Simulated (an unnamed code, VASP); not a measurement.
**LaH3 in VASP and in the unnamed code**

```
La H
1.0
     0.00000    2.78648    2.78648
     2.78648    0.00000    2.78648
     2.78648    2.78648    0.00000
La H
1 3
Direct
  0.00000 0.00000 0.00000
  0.50000 0.50000 0.50000
  0.75000 0.75000 0.75000
  0.25000 0.25000 0.25000
```

Alike in both runs: task relaxation of cell and atoms; functional PBE; k mesh 14 × 14 × 14; occupations gaussian, width 0.1 eV; no spin polarisation.

|  | VASP | unnamed code |
| --- | --- | --- |
| version | VASP 6.6.1 | unnamed code |
| potentials or method | VASP PAW PBE potentials, release 64 (La, H) | scalar-relativistic, plane waves, PAW |
| plane-wave cutoff (eV) | 600 | 420 |
| valence electrons in the cell | 14 | 14 |

```tsv
	VASP	unnamed code	unnamed code less VASP
gap on the k mesh at the Fermi level, each at its own relaxed structure (eV)	none	none	-
relaxed volume (Å³/atom)	10.78	10.79	+0.010
relaxed cell length with the largest relative difference (Å)	3.937	3.938	+0.0013
```

A gap of «none» marks a metal or a gap that the smearing closes.

Spin-orbit coupling is left out, which matters for the levels of La.

Time and hardware:

- unnamed code: 12 s of wall time on 1 thread of an Arm Neoverse V2, started by `dft run input.yaml --threads 1 --pin off --max-ram 2048MiB --backend cpu --events-out ev --progress --plain --runs-dir out`.

Each run was timed once on a host shared with other jobs, which can slow it. The unnamed code's time covers its whole relaxation, of 4 steps. The unnamed code was a development build.
